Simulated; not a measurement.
The system is Ga2O3.

```
Ga O
1.0
     2.49125    1.43832    4.47767
    -2.49125    1.43832    4.47767
     0.00000   -2.87665    4.47767
Ga O
4 6
Direct
  0.32754 0.37303 0.43393
  0.12269 0.19965 0.13099
  0.65757 0.66816 0.60678
  0.81180 0.86061 0.86442
  0.57197 0.93750 0.25977
  0.29310 0.54461 0.89917
  0.96916 0.19729 0.57532
  0.48827 0.00283 0.76204
  0.74937 0.42509 0.02939
  0.00853 0.79124 0.43819
```

Base run:

* Program: an electronic-structure code
* Functional: LDA
* Potentials or basis: built-in PAW
* Cutoff: 420 eV (not typed: the program's choice for these potentials)
* k mesh: 7 × 7 × 7
* Occupations: fermi-dirac, width 0.05 eV
* Spin: no spin polarisation

Its results: band gap on the k mesh 1.75 eV, direct; pressure 5.9 GPa; largest force 6.299 eV/Å.

Q: The run is repeated on the same cell with these changes: functional from LDA to PBE; k mesh from 7 × 7 × 7 to 3 × 3 × 3. What comes out?

A: Band gap on the k mesh 1.81 eV, direct; pressure 20.9 GPa; largest force 6.720 eV/Å.

Several settings changed at once, so the effect can't be laid on one alone.

Caveats: some runs use coarse meshes; forces of over 1 eV/Å show positions far from the minimum, so gaps and moduli don't describe the material at rest; the PAW data sets come from PBE, with cores solved anew for the run's functional, which leaves a small shift of forces and pressure (some runs); odd divisions of the mesh miss points on the zone boundary, where band edges often lie, so the gap on the mesh can be too wide (some runs); so large a pressure means that the cell lies far from this level's equilibrium, or that cutoff or potentials fall short (some runs).

Wall time of the runs with 10 atoms in the input: PBE single point, 1.8 s; LDA band structure, 55 s. They ran on 4 threads of Arm Neoverse V2. Launch command: `dft run input.yaml --threads 4 --pin off --max-ram 11264MiB --backend cpu --events-out ev --progress --plain --runs-dir out`. Each time covers all that its run computed. The hosts were shared with other jobs. The program was a development build.
